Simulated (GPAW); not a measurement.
# HgTe (P3_121) in GPAW: reference runs

How does HgTe come out in PBE? The cell is run as given.

All numbers are computed with GPAW 26.7.0; they aren't measurements. Logs are shortened: lines on timing, memory, paths and dates and some standing lists are left out, and cuts for length are marked. The log counts tension as positive stress, the text compression.

## 1. The structure

It takes space group P3_121 (No. 152, trigonal). The conventional cell has a = 4.655 Å, b = 4.655 Å, c = 10.423 Å, α = 90.00°, β = 90.00°, γ = 120.00°. Around Hg (site symmetry 2) lie 2 Te at 2.72 Å. Te (site symmetry 2) is surrounded by 2 Hg at 2.72 Å.

Measurements of this composition are mostly on another form, of space group No. 216.

## 2. Single point, PBE

File run.py:

```python
from ase import Atoms
from ase.dft.bandgap import bandgap
from ase.io import write
from ase.units import Bohr, GPa
from gpaw import GPAW, PW
from gpaw.elf import elf_from_dft_calculation

atoms = Atoms(['Hg', 'Hg', 'Hg', 'Te', 'Te', 'Te'],
              cell=[[4.6554375016, 0.0, 0.0],
                    [-2.3277187508, 4.0317271421, 0.0],
                    [0.0, 0.0, 10.42318864]],
              scaled_positions=[[0.68385847, 0.0, 0.3333333333],
                                [0.0, 0.68385847, 0.6666666667],
                                [0.31614153, 0.31614153, 0.0],
                                [0.51442905, 0.0, 0.8333333333],
                                [0.0, 0.51442905, 0.1666666667],
                                [0.48557095, 0.48557095, 0.5]],
              pbc=True)

calc = GPAW(mode=PW(600),
            xc='PBE',
            kpts={'size': (7, 7, 3), 'gamma': True},
            occupations={'name': 'fermi-dirac', 'width': 0.05},
            nbands=44,
            convergence={'density': 1e-05, 'energy': 1e-05},
            maxiter=150,
            txt='gpaw.txt')
atoms.calc = calc
energy = atoms.get_potential_energy()
forces = atoms.get_forces()
stress = atoms.get_stress()
calc.write('gs.gpw')
write('result.traj', atoms)
print(f'Energy: {energy:.6f} eV')
print('Forces (eV/A):')
print(forces.round(4))
print('Stress (GPa):', (stress / GPa).round(3))
print('Fermi level:', round(calc.get_fermi_level(), 4), 'eV')
print(f'Gap: {bandgap(calc)[0]:.4f} eV, direct: {bandgap(calc, direct=True)[0]:.4f} eV')

# fields on the real-space grid
write('density.cube', atoms, data=calc.get_pseudo_density() * Bohr**3)
write('potential.cube', atoms, data=calc.get_electrostatic_potential())
write('elf.cube', atoms, data=elf_from_dft_calculation(calc).data)
```

Potentials or basis: GPAW PAW data sets (gpaw-data 1.2.1), pw.

Launch:

```sh
$ OMP_NUM_THREADS=1 python run.py
```

gpaw.txt:

```text
__  _  _
 | _ |_)|_||  |
 |__||  | ||/\| - 26.7.0

Input parameters:
  mode=PW(ecut=600.0),
  convergence={'density': 1e-05, 'energy': 1e-05},
  kpts=MonkhorstPack(size=(7, 7, 3), gamma=True),
  maxiter=150,
  nbands=44,
  occupations=Occupations(name='fermi-dirac', width=0.05),
  xc=XC(name='PBE')

Diagonalizing LCAO Hamiltonian
Converting LCAO to pw mode

                 Te
         Hg

               Te

                   Hg
         Te

              Hg

Atoms  # Å, Bohr magnetons
|   | symbol |         x |        y |        z |    initial magnetic moments |
|---|--------|-----------|----------|----------|-----------------------------|
| 0 |     Hg |  3.183660 | 0.000000 | 3.474396 | ( 0.0000,  0.0000,  0.0000) |
| 1 |     Hg | -1.591830 | 2.757131 | 6.948792 | ( 0.0000,  0.0000,  0.0000) |
| 2 |     Hg |  0.735889 | 1.274596 | 0.000000 | ( 0.0000,  0.0000,  0.0000) |
| 3 |     Te |  2.394892 | 0.000000 | 8.685991 | ( 0.0000,  0.0000,  0.0000) |
| 4 |     Te | -1.197446 | 2.074038 | 1.737198 | ( 0.0000,  0.0000,  0.0000) |
| 5 |     Te |  1.130273 | 1.957690 | 5.211594 | ( 0.0000,  0.0000,  0.0000) |

Unit cell  # Å
| periodic |         x |        y |         z |   lengths |     angles |
|----------|-----------|----------|-----------|-----------|------------|
|      yes |  4.655438 | 0.000000 |  0.000000 |  4.655438 |  90.000000 |
|      yes | -2.327719 | 4.031727 |  0.000000 |  4.655438 |  90.000000 |
|      yes |  0.000000 | 0.000000 | 10.423189 | 10.423189 | 120.000000 |

Number of symmetries: 2
Symmetry operations  # r_c * U_cc + t_c -> r_c
|   | kind |            matrix            |
|---|------|------------------------------|
| 0 |  E   |  1, 0, 0,  0, 1, 0,  0, 0, 1 |
| 1 |  C2  |  0, 1, 0,  1, 0, 0,  0, 0,-1 |

BZ-sampling:
  Number of BZ points: 147
  Number of IBZ points: 44

  Monkhorst-Pack size: [7, 7, 3]
  Monkhorst-Pack shift: [0, 0, 0]

K-points  # in reciprocal-cell coordinates
|     |                                coordinates |     weight |
|-----|--------------------------------------------|------------|
|   0 | (  0.00000000,   0.00000000,   0.00000000) | 0.00680272 |
|   1 | (  0.00000000,   0.00000000,   0.33333333) | 0.01360544 |
|   2 | (  0.14285714,  -0.14285714,  -0.33333333) | 0.01360544 |
|   3 | (  0.14285714,  -0.14285714,   0.00000000) | 0.01360544 |
|   4 | (  0.14285714,  -0.14285714,   0.33333333) | 0.01360544 |
|   5 | (  0.14285714,   0.00000000,  -0.33333333) | 0.02721088 |
|   6 | (  0.14285714,   0.00000000,   0.00000000) | 0.02721088 |
|   7 | (  0.14285714,   0.00000000,   0.33333333) | 0.02721088 |
|   8 | (  0.14285714,   0.14285714,   0.00000000) | 0.01360544 |
|   9 | (  0.14285714,   0.14285714,   0.33333333) | 0.02721088 |
| ... |                                            |            |
|  43 | (  0.42857143,   0.42857143,   0.33333333) | 0.02721088 |

Plane wave coefficients: 6605
Cutoff: 600.0 eV

Spin-components: 1 (collinear spins)
Bands:           44
Projectors:      33
Spin-degeneracy: 2
Datatype:        complex128

Parallelization:
  kpt:    1
  domain: 1
  band:   1

Density:
  Valence electrons: 72.0
  Components: 1
  Grid points: [27 27 60]
  Charge: 0.0  # |e|

Potential:
  Grid points: [27 27 60]

species:
  Hg:
    name:    Mercury
    Z:       80.0
    valence: 18
    core:    62
    charge:  0.0  # [|e|]
    compensation charges:
      type: gauss
      rc: 0.41  # [Å]
      lmax: 2
    cutoffs:
      filter: 2.17  # [Å]
      core: 2.06  # [Å]
    projectors
    | kind |    occ | energy [eV] | rcut [Å] |
    |------|--------|-------------|----------|
    |   6s |  2.000 |      -6.783 |    1.307 |
    |   5p |  6.000 |     -66.572 |    1.291 |
    |   6p |  0.000 |      -1.056 |    1.291 |
    |   5d | 10.000 |      -9.891 |    1.302 |
    |    s |        |      20.429 |    1.307 |
    |    d |        |      17.320 |    1.302 |

    Using partial waves for Hg as LCAO basis

  Te:
    name:    Tellurium
    Z:       52.0
    valence: 6
    core:    46
    charge:  0.0  # [|e|]
    compensation charges:
      type: gauss
      rc: 0.36  # [Å]
      lmax: 2
    cutoffs:
      filter: 2.09  # [Å]
      core: 3.17  # [Å]
    projectors
    | kind |    occ | energy [eV] | rcut [Å] |
    |------|--------|-------------|----------|
    |   5s |  2.000 |     -15.089 |    1.180 |
    |   5p |  4.000 |      -5.955 |    1.196 |
    |    s |        |      12.123 |    1.180 |
    |    p |        |      21.256 |    1.196 |
    |    d |        |       0.000 |    1.238 |

    Using partial waves for Te as LCAO basis

Reference energy: -2153839.386484  # eV

eigensolver:
  PPCG
  Converge bands: occupied
  niter=2

density mixing:
  MSR1-Mixer
  Pratt-step length: 0.05
  Maximum mixing coefficient: 0.75
  Old densities: 10
  SVD Regularization: 0.005
  Good broyden scale: 1.0
  Trust region scale: 1.0
  Backstep threshold: 4.0
  History deletion threshold: 6.0
  Fourier metric: weight=20.0, sigma=0.015

occupation numbers:
  Fermi-Dirac:
    width: 0.0500  # eV

poisson solver:
  ecut: 4800.0  # eV

xc functional:
  name: PBE with 2 nearest neighbor stencil

convergence criteria:
[... 6 lines left out ...]
|iter     | |      energy | eigst |  dens |
|---------|-|-------------|-------|-------|
|iter:   1| |  -13.606489 | -0.02 |       |
|iter:   2| |  -13.478709 | -1.67 | -1.39 |
|iter:   3| |  -13.094442 | -1.56 | -1.44 |
|iter:   4| |  -13.127743 | -2.31 | -1.80 |
|iter:   5| |  -13.144383 | -2.97 | -2.26 |
|iter:   6| |  -13.145802 | -3.94 | -3.12 |
|iter:   7| |  -13.146058 | -4.31 | -3.63 |
|iter:   8| |  -13.146064c| -5.19 | -3.82 |
|iter:   9| |  -13.146073c| -5.60 | -4.13 |
|iter:  10| |  -13.146075c| -6.19 | -4.76 |
|iter:  11| |  -13.146075c| -6.93 | -5.25c|
|iter:  12| |  -13.146075c| -7.49c| -5.70c|

Converged in 12 steps
Energy contributions relative to reference atoms: (reference = -2153839.386484)

Energy contributions:
  Kinetic:          77.060706
  Coulomb:         -64.798982
  Zero:             -6.015251
  External:          0.000000
  Xc:              -19.392537
  Entropy:          -0.000023
  Spinorbit:         0.000000
  ----------------------------
  Free energy:     -13.146087
  Extrapolated:    -13.146075

dipole moment: (-17.995068, -31.168372, -36.116698)  # |e|*Ang

Fermi level: 5.040
Eigenvalues  # (at kpt = [0.000, 0.000, 0.000])
| band index |      eig [eV] | occ [0-2] |
|------------|---------------|-----------|
|          0 |       -58.737 |     2.000 |
|        ... |               |           |
|         28 |         0.255 |     2.000 |
|         29 |         2.992 |     2.000 |
|         30 |         3.043 |     2.000 |
|         31 |         3.488 |     2.000 |
|         32 |         3.488 |     2.000 |
|         33 |         4.503 |     2.000 |
[... 8 lines left out ...]
|         42 |         9.253 |     0.000 |
|         43 |         9.253 |     0.000 |

Gap: 0.672 eV
Transition (v -> c):
  (s=0, k=1, n=35, [0.00, 0.00, 0.33]) -> (s=0, k=0, n=36, [0.00, 0.00, 0.00])
Direct/indirect transitions are different
Direct gap: 0.826 eV
Transition at: (s=0, k=0, n=35, [0.00, 0.00, 0.00])

Forces  # eV/Ang
|        x |        y |        z |
|----------|----------|----------|
| -0.04588 | -0.00001 |  0.00004 |  # Hg   0
|  0.02293 | -0.03974 | -0.00004 |  # Hg   1
|  0.02291 |  0.03968 |  0.00000 |  # Hg   2
|  0.15688 |  0.00001 |  0.00004 |  # Te   3
| -0.07843 |  0.13587 | -0.00004 |  # Te   4
| -0.07843 | -0.13584 |  0.00000 |  # Te   5

Stress tensor  # eV/Ang^3
|         x |         y |         z |
|-----------|-----------|-----------|
| -0.006632 |  0.000000 |  0.000000 |
|  0.000000 | -0.006631 | -0.000000 |
|  0.000000 | -0.000000 | -0.006312 |

# Writing to gs.gpw (mode='')
```

Run time: 4.1 min. Hardware: 1 thread of Arm Neoverse V2, shared host; peak memory 0.48 GiB.

Results:

| Item | Value |
| --- | --- |
| Free energy | -13.1461 eV |
| Pressure | 1.0 GPa |
| Largest force | 0.157 eV/Å |
| Band gap on the k mesh | 0.67 eV, indirect (least direct gap 0.83 eV) |

Forces in eV/Å, atoms in the order of the input:
```
Hg  -0.046  0.000  0.000
Hg   0.023 -0.040  0.000
Hg   0.023  0.040  0.000
Te   0.157  0.000  0.000
Te  -0.078  0.136  0.000
Te  -0.078 -0.136  0.000
```

Caveat: spin-orbit coupling is left out, which moves the levels of the heavy elements; an odd mesh through Γ misses points on the zone boundary, where band edges often lie.
